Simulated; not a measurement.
The cell comes from COD entry 1537667, which wasn't checked; take it as a given geometry.

Input and log of a run on SnPt: DFT, PBE, all-electron LAPW, scalar-relativistic.

Command: `dft run input.yaml --threads 1 --pin off --max-ram 3072MiB --backend cpu --events-out ev --progress --plain --runs-dir out` The run took 3.2 min on 1 thread of Arm Neoverse V1 (shared host), peak memory 0.88 GiB.

```yaml
crystal:
  lattice:
    - [4.1014014761, 0.0, 0.0]
    - [-2.0507007381, 3.5519178694, 0.0]
    - [0.0, 0.0, 5.4405]
  atoms:
    - { symbol: Sn, position: [0.3333333333, 0.6666666667, 0.25] }
    - { symbol: Sn, position: [0.6666666667, 0.3333333333, 0.75] }
    - { symbol: Pt, position: [0.0, 0.0, 0.0] }
    - { symbol: Pt, position: [0.0, 0.0, 0.5] }
kpoints:
  mp_grid: { grid: [9, 9, 6] }
  band_path:
    path:
      - [0.0, 0.0, 0.0]
      - [0.5, 0.0, 0.0]
      - [0.3333333333, 0.3333333333, 0.0]
      - [0.0, 0.0, 0.0]
      - [0.0, 0.0, 0.5]
      - [0.5, 0.0, 0.5]
      - [0.3333333333, 0.3333333333, 0.5]
      - [0.0, 0.0, 0.5]
      - [0.5, 0.0, 0.5]
    npoints: 14
scf:
  occupations: { method: fermi_dirac, width: 0.08 }
hamiltonian:
  xc: pbe
  pseudopotentials: { kind: all_electron, lapw: { basis_error: 0.0005 } }
output:
  forces: true
  stress: true
  eigenvalues: true
  populations: true
  dos: { projected: true, de: 0.2, e_range: [-14, 8] }
```

Output:

```
Sn: projections on atomic orbitals take those of the free atom 1s2 2s2 2p6 3s2 3p6 3d10 4s2 4p6 4d10 5s2 5p2, of charge +0.00 (hamiltonian.pseudopotentials.projection_atoms)
Pt: projections on atomic orbitals take those of the free atom 1s2 2s2 2p6 3s2 3p6 3d10 4s2 4p6 4d10 4f14 5s2 5p6 5d9 6s1, of charge +0.00 (hamiltonian.pseudopotentials.projection_atoms)
LAPW: plane waves up to 8.931 Å⁻¹, error target 5.0e-4 eV per atom; small_component_spin mean_spin; Sn in spheres of 1.360 Å, 22 of its electrons in bands, Dirac shells []; Pt in spheres of 1.360 Å, 42 of its electrons in bands, Dirac shells []
Engine: dft
Pseudopotentials: kind: all_electron
Pseudopotential: Sn, LAPW, valence charge 22, Koelling and Harmon's equation, gaussian nucleus
Pseudopotential: Pt, LAPW, valence charge 42, Koelling and Harmon's equation, gaussian nucleus
Functional definition: PBE
  parameter kappa = 0.804
  parameter beta = 0.06672455060314922
  exchange = pbe_x(kappa = kappa, mu = beta*pi^2/3)
  correlation = pbe_c(beta = beta)
Crystal: 4 atoms, lattice volume = 79.256 Å³
Basis set: ecut = 303.88128738848917 eV, 957 PW (Γ), exchange–correlation at level 2
Bands: 77, of which v1, the nominal top of the filled ones, is band 64 counted from 1 (63 counted from 0)
Symmetry: 24 space group operations
Space group: P63/mmc (ITA 194), of the structure as read, at distance tolerance 4.3e-5 Å
k-points: 48 of 486
Non-local potential: Sn, projectors of the file, none
Non-local potential: Pt, projectors of the file, none
Initial density: superposition of atomic densities (chi_scale 0.1, normalization cell, long waves kept (reshape's long-wave potential 0.00 eV rms))
Initial wavefunctions: plane waves of lowest kinetic energy (no species holds an atomic orbital)
Functional: x = pbe(κ = 0.804, μ = 0.2195149727645171), c = pbe(β = 0.06672455060314922)
iter 1 solved again at ethr=2.11e-4 eV; its pass at ethr=1.00e-1 eV (dr2=2.70e-1 eV) is discarded
SCF iter   1: F=—  HF=-1338096.261590 eV  |F-HF|=—  |Δ(HF+E_count)|=         —  Δρ=2.42e-2  dr2=2.71e-1  ethr=2.11e-4  ⟨swp⟩=2.9  Hψ=23784  notcnv=0
preconditioner: auto → LDOS  [metal: Δε(μ)=0.051 eV  Ē_g=18.544 eV  σ=0.080 eV  W_gap=0.16  n_scr=34 (ndim 8)  ℏωp=28.9 eV  f_vac=0.067  D(μ)=1.42/eV (n_scr^D=8)  β→1.0]
SCF iter   2: F=—  HF=-1338096.125888 eV  |F-HF|=—  |Δ(HF+E_count)|=   1.36e-1  Δρ=8.39e-3  dr2=8.26e-2  ethr=2.11e-4  ⟨swp⟩=3.0  Hψ=11541  notcnv=0
iter 3 solved again at ethr=2.91e-6 eV; its pass at ethr=6.45e-5 eV (dr2=3.72e-3 eV) is discarded
SCF iter   3: F=—  HF=-1338095.722567 eV  |F-HF|=—  |Δ(HF+E_count)|=   4.03e-1  Δρ=2.93e-3  dr2=3.72e-3  ethr=2.91e-6  ⟨swp⟩=2.0  Hψ=18914  notcnv=0
SCF iter   4: F=—  HF=-1338095.703206 eV  |F-HF|=—  |Δ(HF+E_count)|=         —  Δρ=1.09e-3  dr2=5.69e-4  ethr=2.91e-6  ⟨swp⟩=2.0  Hψ=10541  notcnv=0
the basis was enlarged: its passes take 979.5 KiB over the memory plan, 1 of 1 planned eigensolver slots
SCF iter   5: F=—  HF=-1338095.703131 eV  |F-HF|=—  |Δ(HF+E_count)|=   7.42e-5  Δρ=2.54e-4  dr2=3.62e-5  ethr=4.45e-7  ⟨swp⟩=2.4  Hψ=10577  notcnv=0
SCF iter   6: F=—  HF=-1338095.703169 eV  |F-HF|=—  |Δ(HF+E_count)|=   3.81e-5  Δρ=5.37e-5  dr2=2.68e-6  ethr=2.83e-8  ⟨swp⟩=3.0  Hψ=10913  notcnv=0
SCF iter   7: F=—  HF=-1338095.703164 eV  |F-HF|=—  |Δ(HF+E_count)|=   5.17e-6  Δρ=1.70e-5  dr2=1.37e-7  ethr=2.10e-9  ⟨swp⟩=2.7  Hψ=10641  notcnv=0
SCF iter   8: F=-1338095.703165 eV  HF=-1338095.703164 eV  |F-HF|=3.26e-9  |Δ(HF+E_count)|=   2.07e-7  Δρ=2.77e-6  dr2=3.21e-9  ethr=1.07e-10  ⟨swp⟩=3.0  Hψ=11143  notcnv=0
SCF 1 converged in 8 iterations: F = -1338095.703165 eV  dr2 = 3.21e-9
NSCF: frozen V_eff on 113 k-points
SCF converged after 8 iterations
Free energy (F): -1338095.703165 eV
Harris-Foulkes:  -1338095.703164 eV  (|F-HF|=3.26e-9)
Internal energy: -1338095.673744 eV  (E = F + TS)
E sigma→0 (E₀):  -1338095.688454 eV
Entropy (-TS):   -0.029421 eV (-7.355 meV/atom)
Fermi energy:    20.586322 eV
--- Per-component energies (eV) ---
  E_band       = -8435.594665
  E_kinetic    = 1491356.368440
  E_xc         = -28388.381732
  E_electrostatic = -2801063.660451  (all electrons and nuclei)
  E_smearing   = -0.029421  (= −TS)
  E_closure    = 0.000000  (closes the sum)
  E_atoms      = -1338073.656354  (free atoms, spherical and without spin; not in F)
  Σ components = -1338095.703165   (vs F -1338095.703165, Δ=0.00e0)
  Basis errors (estimates in eV, not in F): energy 1.5e-4 per atom: plane waves 1.3e-4 (7.2e-5 summed), levels above the bands 2.1e-66, relativity 2.0e-8, radial functions 2.2e-5, core shells 1.9e-7; eigenvalues (radial functions only) 1.1e-6; not estimated: angular momenta, meshes, grids; target (lapw.basis_error) 5.0e-4; muffin-tin radii Sn 1.360 Å, Pt 1.360 Å
--- Forces (eV/Å), atoms counted from 1 ---
  atom   1  Sn    -0.00000000    -0.00000000    -0.00000000
  atom   2  Sn     0.00000000     0.00000000     0.00000000
  atom   3  Pt     0.00000000    -0.00000000     0.00000000
  atom   4  Pt    -0.00000000     0.00000000     0.00000000
  max |Σ_I F_I| component: 2.31e-18 eV/Å
--- Stress (GPa, compression-positive) ---
        7.763765      -0.000000       0.000000
       -0.000000       7.763765       0.000000
        0.000000       0.000000       7.658993
  P = ⅓ Tr σ = 7.7288 GPa (77.288 kbar)
--- Band table (eV; the first three rows and the last of 48) ---
  k-point 0: bands = ["-282.8576", "-282.8576", "-282.8576", "-282.8576", "-282.8493", "-282.8493", "-282.8117", "-282.8117", "-282.8117", "-282.8117", "-108.8854", "-108.8853", "-78.0771", "-78.0621", "-64.6917", "-64.6909", "-64.6678", "-64.6678", "-64.6676", "-64.6676", "-46.6119", "-46.6101", "-46.5811", "-46.5811", "-46.5803", "-46.5803", "-46.5799", "-46.5799", "-46.5566", "-46.5566", "-46.5565", "-46.5561", "-46.5561", "-46.5550", "-32.5608", "-32.2989", "-32.2989", "-32.2686", "-32.2686", "-32.2482", "-0.9997", "-0.9997", "-0.9485", "-0.9485", "-0.9410", "-0.9294", "-0.9294", "-0.9235", "-0.9014", "-0.9014", "9.1686", "14.1675", "14.3862", "14.8752", "15.2056", "15.2056", "16.3902", "16.3902", "17.3332", "17.3332", "18.6479", "18.6479", "21.8619", "22.4112", "22.4112", "24.4406", "25.4520", "25.9643", "25.9643", "26.5487", "27.3226", "27.3226", "29.5161", "29.5639", "29.5639", "31.1262", "31.9165"]
  k-point 1: bands = ["-282.8576", "-282.8576", "-282.8576", "-282.8576", "-282.8493", "-282.8493", "-282.8117", "-282.8117", "-282.8117", "-282.8117", "-108.8854", "-108.8853", "-78.0761", "-78.0631", "-64.6916", "-64.6909", "-64.6678", "-64.6678", "-64.6676", "-64.6676", "-46.6118", "-46.6102", "-46.5810", "-46.5810", "-46.5803", "-46.5803", "-46.5799", "-46.5799", "-46.5566", "-46.5566", "-46.5564", "-46.5562", "-46.5562", "-46.5551", "-32.5403", "-32.2969", "-32.2969", "-32.2707", "-32.2707", "-32.2696", "-0.9948", "-0.9948", "-0.9495", "-0.9495", "-0.9396", "-0.9291", "-0.9291", "-0.9244", "-0.9058", "-0.9058", "9.3329", "12.8729", "15.0792", "15.3268", "15.3268", "15.6660", "16.4838", "16.4838", "17.1775", "17.1775", "18.3426", "18.3426", "21.4014", "22.8309", "22.8309", "24.5679", "24.8615", "25.8571", "25.8571", "26.9770", "27.3897", "27.3897", "28.9656", "29.1940", "29.1940", "30.3745", "32.0651"]
  k-point 2: bands = ["-282.8576", "-282.8576", "-282.8576", "-282.8576", "-282.8493", "-282.8493", "-282.8117", "-282.8117", "-282.8117", "-282.8117", "-108.8854", "-108.8853", "-78.0733", "-78.0658", "-64.6915", "-64.6911", "-64.6677", "-64.6677", "-64.6676", "-64.6676", "-46.6115", "-46.6106", "-46.5808", "-46.5808", "-46.5803", "-46.5803", "-46.5802", "-46.5802", "-46.5565", "-46.5565", "-46.5563", "-46.5563", "-46.5561", "-46.5554", "-32.4838", "-32.3275", "-32.2914", "-32.2914", "-32.2762", "-32.2762", "-0.9816", "-0.9816", "-0.9540", "-0.9540", "-0.9358", "-0.9280", "-0.9280", "-0.9271", "-0.9160", "-0.9160", "9.8158", "11.6242", "15.6439", "15.6743", "15.6743", "16.5519", "16.7518", "16.7518", "16.7560", "16.7560", "17.7435", "17.7435", "20.9604", "23.0884", "23.7552", "23.7552", "25.4758", "25.4758", "25.7468", "27.3875", "27.5803", "27.5803", "28.2922", "28.4841", "28.4841", "28.5640", "33.6513"]
  k-point 47: bands = ["-282.8576", "-282.8576", "-282.8576", "-282.8576", "-282.8493", "-282.8493", "-282.8117", "-282.8117", "-282.8117", "-282.8117", "-108.8853", "-108.8853", "-78.0696", "-78.0696", "-64.6913", "-64.6913", "-64.6677", "-64.6677", "-64.6677", "-64.6677", "-46.6110", "-46.6110", "-46.5805", "-46.5805", "-46.5805", "-46.5805", "-46.5803", "-46.5803", "-46.5564", "-46.5564", "-46.5564", "-46.5564", "-46.5558", "-46.5558", "-32.4057", "-32.4057", "-32.2858", "-32.2858", "-32.2852", "-32.2852", "-0.9702", "-0.9702", "-0.9567", "-0.9567", "-0.9265", "-0.9265", "-0.9239", "-0.9239", "-0.8975", "-0.8975", "12.5070", "12.5070", "15.3349", "15.3349", "15.5477", "15.5477", "16.5157", "16.5157", "17.1981", "17.1981", "17.3147", "17.3147", "19.1629", "19.1629", "19.5223", "19.5223", "26.9927", "26.9927", "28.1159", "28.1159", "28.6798", "28.6798", "30.7217", "30.7217", "30.7523", "30.7523", "32.5415"]
--- Löwdin populations: 4 sites ---
  site symbol       q [e]
     0     Sn     50.0876
     1     Sn     50.0876
     2     Pt     77.7824
     3     Pt     77.7824
  spilling = 0.001016 (of n_electrons = 256.000000)
```
